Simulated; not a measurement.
A plane-wave DFT run (scalar-relativistic PAW potentials unless the input names others): input and command.

```yaml
crystal:
  lattice:
    - [2.0355687076, 1.1752361413, 6.9377340782]
    - [-2.0355687076, 1.1752361413, 6.9377340782]
    - [0.0, -2.3504722826, 6.9377340782]
  atoms:
    - { symbol: Na, position: [0.0, 0.0, 0.0] }
    - { symbol: "Y", position: [0.5, 0.5, 0.5] }
    - { symbol: Se, position: [0.7627704591, 0.7627704591, 0.7627704591] }
    - { symbol: Se, position: [0.2372295409, 0.2372295409, 0.2372295409] }
basis:
  ecutwfc: 420
kpoints:
  mp_grid: { grid: [9, 9, 9] }
hamiltonian:
  xc: gga
scf:
  occupations: { method: gaussian, width: 0.02 }
  max_iter: 50
output:
  forces: true
  eigenvalues: true
  stress: true
```

```bash
dft run input.yaml --threads 1 --pin off --max-ram 1331MiB --backend cpu --events-out ev --progress --plain --runs-dir out
```

Task: What is wrong with this input?

Result: The program refuses it, because of an unknown functional (hamiltonian.xc: "lda" → "gga"). With the sound run's settings it is accepted.

Abridged log:
```
Error: YAML parse error: error: line 16 column 7: hamiltonian.xc: unknown variant `gga`, expected one of `lda`, `lda-pw`, `pw92`, `pbe`, `pbesol`, `rpbe`, `revpbe`, `blyp`, `pbe0`, `revpbe0`, `b3lyp`, `b3lyp5`, `hse06`, `wpbeh`, `hiss`, `lc_wpbe`, `cam_b3lyp`, `hf`, `r2scan`, `r2scanh`, `r2scan0`, `r2scan50`
  --> <input>:16:7
   |
14 |   mp_grid: { grid: [9, 9, 9] }
15 | hamiltonian:
16 |   xc: gga
   |       ^ hamiltonian.xc: unknown variant `gga`, expected one of `lda`, `lda-pw`, `pw92`, `pbe`, `pbesol`, `rpbe`, `revpbe`, `blyp`, `pbe0`, `revpbe0`, `b3lyp`, `b3lyp5`, `hse06`, `wpbeh`, `hiss`, `lc_wpbe`, `cam_b3lyp`, `hf`, `r2scan`, `r2scanh`, `r2scan0`, `r2scan50`
17 | scf:
18 |   occupations: { method: gaussian, width: 0.02 }
   |
```